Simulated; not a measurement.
## LaIrSi

**The experiment.** The Crystallography Open Database holds a cell as deposited of cubic LaIrSi (space group P2_13), temperature not stated (1982): a = 6.363 Å, 21.47 Å³/atom.

The computed numbers are results of r²SCAN, scalar-relativistic (no spin polarisation) in a plane-wave PAW code at 500 eV, 4×4×4 k-mesh, Gaussian smearing of 0.05 eV; PAW files: the program's generated set soft_2.

```
La Si Ir
1.0
     6.41388    0.00000    0.00000
     0.00000    6.41388    0.00000
     0.00000    0.00000    6.41388
La Si Ir
4 4 4
Direct
  0.13916 0.13916 0.13916
  0.36084 0.86084 0.63916
  0.63916 0.36084 0.86084
  0.86084 0.63916 0.36084
  0.84331 0.84331 0.84331
  0.65669 0.15669 0.34331
  0.34331 0.65669 0.15669
  0.15669 0.34331 0.65669
  0.42415 0.42415 0.42415
  0.07585 0.57585 0.92415
  0.92415 0.07585 0.57585
  0.57585 0.92415 0.07585
```

The chain of runs began from a cell as deposited in COD, expanded in volume.

The cell above was scaled in volume, and the atoms were relaxed at each volume within its symmetry. Energies are counted from the cell above.

The cell is relaxed to zero pressure at this level.

```tsv
V (Å³/atom)	ΔE (meV/atom)	P from the stress (GPa)
21.108	13.52	5.17
21.548	3.17	2.41
21.988	0.00	0.01
22.427	3.15	-2.21
22.867	11.87	-4.11
23.527	33.78	-6.45
```

Problem. Do the energies and the pressures agree? Compare −ΔE/ΔV between neighbouring points (1 meV/Å³ = 0.1602 GPa) with the mean of their pressures.

Solution. 
```
interval (Å³/atom)  −ΔE/ΔV (GPa)  mean P (GPa)
    21.11 to 21.55           3.8           3.8
    21.55 to 21.99           1.2           1.2
    21.99 to 22.43          -1.1          -1.1
    22.43 to 22.87          -3.2          -3.2
    22.87 to 23.53          -5.3          -5.3
```
They differ by 0.05 GPa at most.

Problem. What do the two routes give for V0, B0 and B0′?

Solution. A third-order Birch–Murnaghan fit of the energies: V0 = 21.98 Å³/atom, B0 = 115 GPa, B0′ = 5.6. A polynomial of P in ln V, with B = −dP/d ln V at P = 0: V0 = 21.98 Å³/atom, B0 = 116 GPa, B0′ = 4.9. B0′ isn't converged to its last digit.

B0·V0 = 115.2 GPa × 21.98 Å³ = 15.80 eV/atom sets the scale: near the minimum ΔE ≈ ½ B0 V0 x², with x = V/V0 − 1, and a pressure of 1.2 GPa squeezes the volume by about 1 %. At the ends of the curve: x = −4.0 % predicts 12.4 meV/atom and the run gives 13.5; x = +7.0 % predicts 39.2 meV/atom and the run gives 33.8. The curve is steeper than the parabola on the compressed side and flatter on the expanded side: the bulk modulus rises with pressure.

**Against experiment.** r²SCAN gives 6.414 Å and 21.99 Å³/atom, +2.4 % in volume (+0.8 % in length) from the database's cell. The static lattice lacks zero-point motion and thermal expansion, roughly 0.5 to 1.2 % in volume at 300 K (room temperature assumed) by Grüneisen's rule, γ·3k_BT/(B0·V0) with γ of 1 to 2.5, so this level's own overestimate is larger than the figure, nearer 2.9 to 3.6 %. Spin–orbit coupling, left out, also moves the volume of such heavy elements' compounds.

No spin–orbit coupling, a notable omission for heavy elements. The run is a metal.

Wall times with 12 atoms in the input, where recorded: r2SCAN relaxation (5 runs), 44 to 62 s each; r2SCAN single point, 83 s. They ran on 4 threads of Intel Xeon Platinum 8259CL (Skylake/Cascade Lake). Launch command: `dft run input.yaml --threads 4 --pin off --max-ram 8192MiB --backend cpu --events-out ev --progress --plain --runs-dir out`. Each time covers all that its run computed. The hosts were shared with other jobs. The program was a development build.
